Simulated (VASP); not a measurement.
Crystal: TcB2.

```
Tc B
1.0
     2.89072    0.00000    0.00000
    -1.44536    2.50344    0.00000
     0.00000    0.00000    7.43531
Tc B
2 4
Cartesian
  1.4454 0.8345 5.5765
  0.0000 1.6690 1.8588
  0.0000 1.6690 4.0742
  1.4454 0.8345 3.3611
  1.4454 0.8345 0.3566
  0.0000 1.6690 7.0788
```

The cell comes from a database or a generator and needn't be the stable form of this composition.

| Property | Result |
| --- | --- |
| Program | VASP 6.6.1 |
| Task | single point |
| Functional | PBE |
| Potentials or basis | VASP PAW PBE potentials, release 64 (Tc_pv, B) |
| Cutoff | 520 eV |
| k mesh | 11 × 11 × 4 |
| Occupations | fermi-dirac, width 0.05 eV |
| Spin | no spin polarisation |

On this cell: pressure 1.9 GPa; largest force 0.007 eV/Å; band gap on the k mesh none (metal or under the smearing width).

The same run follows on a disturbed copy (atoms moved at random, drawn with an rms of 0.05 Å):

```xyz
6
Lattice="2.8907 0.0000 0.0000 -1.4454 2.5034 0.0000 0.0000 0.0000 7.4353" Properties=species:S:1:pos:R:3 pbc="T T T"
Tc    1.4393    0.8273    5.5352
Tc   -0.0029    1.6865    1.8832
B    -0.0258    1.6730    4.0434
B     1.4829    0.8451    3.3813
B     1.4240    0.8493    0.3674
B    -0.0559    1.6660    7.0957
```

Question: What changes?

Answer: The energy (extrapolated to zero smearing) moves by +16.0 meV/atom; pressure 2.8 GPa; largest force 1.385 eV/Å; band gap on the k mesh none (metal or under the smearing width).

Forces in eV/Å, atoms in the order of the input:
```
Tc  -0.311  0.159  1.340
Tc  -0.003 -0.121 -0.816
B    0.660  0.082  0.647
B   -0.741 -0.121 -0.605
B   -0.171 -0.148 -0.190
B    0.568  0.148 -0.376
```

Stress tensor (GPa, compression positive):
```
 2.04  2.09 -0.02
 2.09  1.49  0.09
-0.02  0.09  4.91
```

Run times: of two timed runs behind this (PBE single point; inputs of 6 atoms), the shorter needed 43 s of wall time and the longer 4 min, on one MPI rank of AMD EPYC 9R45 (Zen 5). Launch command: `mpirun -np 1 vasp_std > vasp.out`. The hosts were shared with other jobs.
